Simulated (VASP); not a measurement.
Crystal: RbCdF3.

```
CELL_PARAMETERS angstrom
4.42498 0.00000 0.00000
0.00000 4.42498 0.00000
0.00000 0.00000 4.42498
ATOMIC_POSITIONS crystal
Cd 0.50000 0.50000 0.50000
Rb 0.00000 0.00000 0.00000
F 0.50000 0.50000 0.00000
F 0.50000 0.00000 0.50000
F 0.00000 0.50000 0.50000
```

The cell comes from a database or a generator and needn't be the stable form of this composition.

```yaml
Program: VASP 6.6.1
Task: relaxation of cell and atoms
Functional: PBE
Potentials_or_basis: VASP PAW PBE potentials, release 64 (Cd, Rb_sv, F)
Cutoff: 600 eV
k_mesh: 5 × 5 × 5
Occupations: fermi-dirac, width 0.05 eV
Spin: no spin polarisation
```

At the start: pressure 3.2 GPa; volume 17.33 Å³/atom.

Problem. Where does the relaxation end?

Solution. Over 3 steps the energy falls by 8.6 meV/atom and the volume is 18.24 Å³/atom (+5.3 %); space group Pm-3m (No. 221, to 0.05 Å).

The path:
| step | energy change (eV) | largest force (eV/Å) | pressure (GPa) | volume (Å³) |
| --- | --- | --- | --- | --- |
| 1 | 0.0000 | 0.0000 | 3.16 | 86.64 |
| 2 | -0.0429 | 0.0000 | 0.11 | 91.00 |
| 3 | -0.0430 | 0.0000 | 0.02 | 91.20 |

Final structure:
```cif
data_structure
_symmetry_space_group_name_H-M 'P 1'
_symmetry_Int_Tables_number 1
_cell_length_a 4.5012
_cell_length_b 4.5012
_cell_length_c 4.5012
_cell_angle_alpha 90.000
_cell_angle_beta 90.000
_cell_angle_gamma 90.000
_cell_volume 91.20
loop_
_atom_site_label
_atom_site_type_symbol
_atom_site_fract_x
_atom_site_fract_y
_atom_site_fract_z
_atom_site_occupancy
Cd1 Cd 0.50000 0.50000 0.50000 1
Rb1 Rb 0.00000 0.00000 0.00000 1
F1 F 0.50000 0.50000 0.00000 1
F2 F 0.50000 0.00000 0.50000 1
F3 F 0.00000 0.50000 0.50000 1
```

Run time: the PBE cell relaxation behind this (5 atoms in its input) needed 23 s of wall time on one MPI rank of Intel Xeon 6975P-C (Granite Rapids). Launch command: `mpirun -np 1 vasp_std > vasp.out`. The host was shared with other jobs.
